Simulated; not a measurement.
# Zone-centre phonons of WO$_{3}$: input and output

Level of theory: DFT PBE, scalar-relativistic, plane waves, PAW.

Launched with:
```bash
dft run input.yaml --threads 2 --pin off --max-ram 7168MiB --backend cpu --events-out ev --progress --plain --runs-dir out
```

Input (bare energies are in eV):
```yaml
crystal:
  lattice:
    - [5.3429854607, 0.0, 0.0]
    - [0.0, 5.3429854607, 0.0]
    - [0.0, 0.0, 4.0146442499]
  atoms:
    - { symbol: W, position: [0.5, 0.0, 0.9313584388] }
    - { symbol: W, position: [0.0, 0.5, 0.0686415612] }
    - { symbol: O, position: [0.25, 0.75, 0.0] }
    - { symbol: O, position: [0.75, 0.75, 0.0] }
    - { symbol: O, position: [0.75, 0.25, 0.0] }
    - { symbol: O, position: [0.25, 0.25, 0.0] }
    - { symbol: O, position: [0.5, 0.0, 0.4950294922] }
    - { symbol: O, position: [0.0, 0.5, 0.5049705078] }
basis:
  ecutwfc: 420
kpoints:
  mp_grid: { grid: [8, 8, 10] }
hamiltonian:
  xc: pbe
scf:
  occupations: { method: fixed }
output:
  eigenvalues: true
phonons:
  method: dfpt
  dielectric: true
  rigid_motions: translations
  eigenvectors: true
```

The end of the output:
```
--- Phonons (Γ-DFPT): 6 representative perturbations + reference, on 324 of 640 k-points (Σ response iterations 24) ---
  k mesh reduced under 1 symmetry operation, with k and −k counted as one. Each operation leaves every solved perturbation unchanged. A smaller set is not considered because the run solves the response ...
  ASR residual: 5.535e-4 → 0.000e0 eV/Å²; symmetrization residual: 3.069e-6 eV/Å²
  ASR residual per site (eV/Å²): 5.54e-4 5.54e-4 1.71e-5 1.71e-5 1.71e-5 1.71e-5 4.76e-4 4.76e-4
  Γ frequencies (cm⁻¹): -160.57 -160.57 -11.71 0.00 0.00 0.00 142.61 238.34 238.34 239.15 239.15 243.84 310.69 310.69 335.52 354.69 354.69 453.57 462.48 571.73 571.73 802.58 804.95 1009.86
  ε∞ (high-frequency dielectric tensor):
        7.512261     0.000000     0.000000
        0.000000     7.512261     0.000000
        0.000000     0.000000     4.445892
  softest optical mode at Γ: -160.57 cm⁻¹; the repairs (sum rule, projections) moved no ω² at Γ by more than (3.06 cm⁻¹)²
  Born effective charges Z* (e; rows j = field, columns β = displacement):
    site 0:
        11.55511    0.00000    0.00000
        -0.00000   11.55511   -0.00000
         0.00000    0.00000    6.50865
    site 1:
        11.55511    0.00000    0.00000
        -0.00000   11.55511   -0.00000
        -0.00000    0.00000    6.50865
    site 2:
        -5.20125   -3.43063    0.90250
        -3.43063   -5.20125    0.90250
         0.30543    0.30543   -0.94144
    site 3:
        -5.20125    3.43063   -0.90250
         3.43063   -5.20125    0.90250
        -0.30543    0.30543   -0.94144
    site 4:
        -5.20125   -3.43063   -0.90250
        -3.43063   -5.20125   -0.90250
        -0.30543   -0.30543   -0.94144
    site 5:
        -5.20125    3.43063    0.90250
         3.43063   -5.20125   -0.90250
         0.30543   -0.30543   -0.94144
    site 6:
        -1.15261    0.00000    0.00000
         0.00000   -1.15261   -0.00000
         0.00000    0.00000   -4.62577
    site 7:
        -1.15261    0.00000    0.00000
         0.00000   -1.15261   -0.00000
        -0.00000    0.00000   -4.62577
  Z* charge neutrality: 7.851e-3 e pre-enforcement
  solved inside a basis spanned on kpoints, on 10×10×12 k-points, its susceptibility summed on 12×12×14: ε∞ is read to err by 3.7e-2, Z* by 8.2e-2 e (field_mesh: kpoints solves on kpoints); Z* is corrected for ...
  optical modes at Γ without the LO–TO term, one row a degenerate level:
      ω (cm⁻¹) modes IR ((D/Å)²/amu)
       -160.57      2           324.4662
        -11.71      1             0.0000
        142.61      1             0.0000
        238.34      2             0.0000
        239.15      2             0.4572
        243.84      1             0.0000
        310.69      2             2.9064
        335.52      1            12.0589
        354.69      2             0.0000
        453.57      1             0.0000
        462.48      1             0.0000
        571.73      2           204.1108
        802.58      1            66.3809
        804.95      1             0.0000
       1009.86      1             0.0928
  optical modes at Γ + LO–TO along q̂ = [1.0000, 0.0000, 0.0000]:
      ω (cm⁻¹) modes IR ((D/Å)²/amu)
       -160.57      1           162.2331
        -11.71      1             0.0000
        142.61      1             0.0000
        238.34      2             0.0000
        238.73      1             0.0285
        239.15      1             0.2286
        243.84      1             0.0000
        306.18      1             0.8107
        310.69      1             1.4532
        335.52      1            12.0589
        354.69      2             0.0000
        383.30      1            17.7288
        453.57      1             0.0000
        462.48      1             0.0000
        571.73      1           102.0554
        802.58      1            66.3809
        804.95      1             0.0000
        903.35      1           247.4024
       1009.86      1             0.0928
  optical modes at Γ + LO–TO along q̂ = [0.0000, 1.0000, 0.0000]:
      ω (cm⁻¹) modes IR ((D/Å)²/amu)
       -160.57      1           162.2331
        -11.71      1             0.0000
        142.61      1             0.0000
        238.34      2             0.0000
        238.73      1             0.0285
        239.15      1             0.2286
        243.84      1             0.0000
        306.18      1             0.8107
        310.69      1             1.4532
        335.52      1            12.0589
        354.69      2             0.0000
        383.30      1            17.7288
        453.57      1             0.0000
        462.48      1             0.0000
        571.73      1           102.0554
        802.58      1            66.3809
        804.95      1             0.0000
        903.35      1           247.4024
       1009.86      1             0.0928
  optical modes at Γ + LO–TO along q̂ = [0.0000, 0.0000, 1.0000]:
      ω (cm⁻¹) modes IR ((D/Å)²/amu)
       -160.57      2           324.4662
        -11.71      1             0.0000
        142.61      1             0.0000
        238.34      2             0.0000
        239.15      2             0.4572
        243.84      1             0.0000
        310.69      2             2.9064
        354.69      2             0.0000
        380.78      1             4.8605
        453.57      1             0.0000
        462.48      1             0.0000
        571.73      2           204.1108
        804.95      1             0.0000
        968.80      1            71.5752
       1010.78      1             2.0968
```

It took 7.1 min on 2 threads of Intel(R) Xeon(R) 6975P-C (Granite Rapids), on a shared host, peak memory 4.7 GiB.

Spin–orbit coupling is left out, which matters for heavy elements. The run warned that the force constants aren't converged on this k mesh, so the frequencies and all that is formed from them are rough.

Negative frequencies stand for imaginary ones: the cell is unstable against these modes.

This form isn't the usual stable structure of the compound.